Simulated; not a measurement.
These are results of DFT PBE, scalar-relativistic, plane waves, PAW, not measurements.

Structure of AgBiS2:

```
CELL_PARAMETERS angstrom
2.02414 1.16864 6.36498
-2.02414 1.16864 6.36498
0.00000 -2.33727 6.36498
ATOMIC_POSITIONS crystal
Ag 0.50000 0.50000 0.50000
Bi 0.00000 0.00000 0.00000
S 0.24713 0.24713 0.24713
S 0.75287 0.75287 0.75287
```

Settings: cutoff 420 eV, Γ-centred mesh 12×12×12 on the computed 4-atom cell, Gaussian smearing of 0.02 eV; no spin polarisation.

Levels along Γ–T–H2 | H0–L–Γ–S0 | S2–F–Γ, in eV from a zero inside the gap, sorted by energy at each point. Points in fractions of the primitive reciprocal vectors: Γ (0.000 0.000 0.000), T (0.500 0.500 0.500), H2 (0.811 0.189 0.500), H0 (0.500 -0.189 0.189), L (0.500 0.000 0.000), S0 (0.345 -0.345 0.000), S2 (0.655 0.000 0.345), F (0.500 0.000 0.500).
```
point k (1/Å, with 2π) band 20  band 21  band 22  band 23  band 24  band 25  band 26
    Γ             0.000    -2.40    -2.12    -0.96    -0.96     0.49     1.64     1.64
    -             0.070    -2.38    -2.04    -0.98    -0.98     0.48     1.67     1.67
    -             0.141    -2.34    -1.86    -1.05    -1.05     0.46     1.76     1.76
    -             0.211    -2.28    -1.64    -1.16    -1.16     0.42     1.89     1.89
    -             0.282    -2.20    -1.43    -1.28    -1.28     0.37     2.03     2.03
    -             0.353    -2.10    -1.41    -1.41    -1.25     0.32     2.16     2.16
    -             0.423    -2.02    -1.51    -1.51    -1.12     0.28     2.25     2.25
    T             0.494    -1.98    -1.56    -1.56    -1.08     0.26     2.29     2.29
    -             0.631    -2.30    -1.73    -1.45    -0.62     0.61     2.09     2.27
    -             0.769    -2.47    -1.75    -1.51    -0.44     1.32     2.01     2.14
    -             0.907    -2.47    -1.80    -1.74    -0.86     1.52     2.19     2.38
    -             1.045    -2.43    -2.04    -2.00    -1.36     1.07     2.62     2.79
    -             1.183    -2.52    -2.41    -2.21    -1.56     0.77     2.99     3.01
    -             1.321    -2.81    -2.15    -2.13    -1.42     0.80     3.00     3.29
   H2             1.458    -2.91    -2.25    -2.06    -0.88     1.18     2.79     3.44
   H0             1.458    -2.91    -2.25    -2.06    -0.88     1.18     2.79     3.44
    -             1.542    -2.92    -2.38    -2.03    -0.55     1.53     2.60     3.29
    -             1.626    -2.93    -2.52    -2.03    -0.32     1.92     2.45     2.88
    -             1.710    -2.92    -2.67    -2.03    -0.32     2.25     2.39     2.44
    -             1.794    -2.91    -2.83    -2.06    -0.57     1.73     2.61     2.68
    -             1.878    -2.97    -2.86    -2.11    -1.02     1.21     2.90     2.95
    -             1.962    -2.70    -2.69    -2.20    -1.54     0.82     3.11     3.16
    L             2.046    -2.53    -2.32    -2.29    -1.95     0.68     3.16     3.27
    -             2.176    -2.47    -2.29    -2.19    -1.69     0.79     3.05     3.23
    -             2.306    -2.40    -2.13    -2.06    -1.22     1.08     2.75     3.10
    -             2.436    -2.37    -1.96    -1.89    -0.84     1.24     2.47     2.86
    -             2.566    -2.36    -1.94    -1.60    -0.71     0.95     2.24     2.52
    -             2.696    -2.29    -2.00    -1.30    -1.05     0.85     1.76     2.12
    -             2.826    -2.09    -1.76    -1.43    -1.06     0.80     1.48     1.78
    Γ             2.957    -2.40    -2.12    -0.96    -0.96     0.49     1.64     1.64
    -             3.110    -2.00    -1.69    -1.52    -1.17     0.91     1.36     1.91
    -             3.262    -2.27    -1.83    -1.63    -0.91     1.18     1.35     2.56
    -             3.415    -2.55    -2.48    -1.17    -0.45     1.39     1.72     2.90
    -             3.568    -2.98    -2.65    -0.84    -0.25     1.76     2.09     2.81
    -             3.721    -3.05    -2.81    -0.89    -0.25     1.89     2.38     2.84
    -             3.873    -2.91    -2.89    -1.34    -0.43     1.73     2.50     3.19
   S0             4.026    -2.82    -2.45    -1.96    -0.81     1.58     2.40     3.46
   S2             4.026    -2.82    -2.45    -1.96    -0.81     1.58     2.40     3.46
    -             4.095    -2.65    -2.24    -2.18    -1.03     1.57     2.29     3.42
    -             4.164    -2.57    -2.34    -1.97    -1.22     1.59     2.14     3.26
    -             4.233    -2.82    -2.02    -1.97    -1.23     1.67     1.93     3.05
    -             4.302    -3.06    -2.19    -1.66    -1.07     1.66     1.79     2.84
    -             4.371    -3.19    -2.46    -1.29    -0.90     1.34     1.95     2.69
    -             4.440    -3.22    -2.65    -0.98    -0.79     1.05     2.10     2.61
    F             4.509    -3.22    -2.71    -0.85    -0.75     0.92     2.16     2.58
    -             4.645    -3.20    -2.59    -0.94    -0.82     0.91     2.27     2.67
    -             4.782    -3.07    -2.22    -1.18    -1.02     0.85     2.53     2.85
    -             4.918    -2.72    -1.74    -1.48    -1.26     0.69     2.75     2.90
    -             5.054    -2.23    -1.80    -1.62    -1.24     0.49     2.54     2.72
    -             5.191    -1.97    -1.85    -1.68    -1.30     0.60     1.87     2.35
    -             5.327    -2.06    -1.81    -1.33    -1.18     0.78     1.43     1.87
    Γ             5.463    -2.40    -2.12    -0.96    -0.96     0.49     1.64     1.64
```

Spin-orbit coupling is left out, which matters for the bands of heavy elements.

Cost: 1 run of about 1.9 core-minutes, on Arm Neoverse V1 (shared hosts).